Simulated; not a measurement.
Here is a calculation.

The input input.yaml:

```yaml
crystal:
  lattice:
    - [-1.417614195, 1.972290155, 4.22046575]
    - [1.417614195, -1.972290155, 4.22046575]
    - [1.417614195, 1.972290155, -4.22046575]
  atoms:
    - { symbol: Pd, position: [0.33342373, 0.33342373, 0.0] }
    - { symbol: Pd, position: [0.66657627, 0.66657627, 0.0] }
    - { symbol: Nb, position: [0.0, 0.0, 0.0] }
hamiltonian:
  xc: pbesol
  pseudopotentials: { kind: paw }
kpoints:
  mp_grid: { grid: [10, 10, 10] }
scf:
  occupations: { method: fermi_dirac, width: 0.05 }
output:
  forces: true
  stress: true
elastic:
  mode: clamped_ion
  stencil: two_point
```

Potentials or basis: built-in PAW.

The run is started by

```sh
$ dft run input.yaml --threads 2 --pin off --max-ram 5632MiB --backend cpu --events-out ev --progress --plain --runs-dir out
```

**Question.** Predict the Voigt bulk modulus.

**Answer.** 191 GPa.

**Question.** Estimate the band gap on the k mesh.

**Answer.** None (metal or under the smearing width).

**Question.** Estimate the pressure.

**Answer.** -6.3 GPa.

**Question.** What does it give for the largest force?

**Answer.** 0.066 eV/Å.

Forces on the atoms (eV/Å):
```
Pd   0.000  0.000  0.066
Pd   0.000  0.000 -0.066
Nb   0.000  0.000  0.000
```

Caveat: the cell is more than 3 GPa from zero pressure, which shifts response properties; elastic constants of metals need much finer meshes, so these are rough; the PAW data sets come from PBE, with cores solved anew for the run's functional, which leaves a small shift of forces and pressure.

Timing: a run of the PBEsol elastic-constant calculation behind this (3 atoms in its input) needed 2.2 min (wall time) on 2 threads of Arm Neoverse V1, with a peak memory of 0.66 GiB. The host was shared with other jobs. The program was a development build.
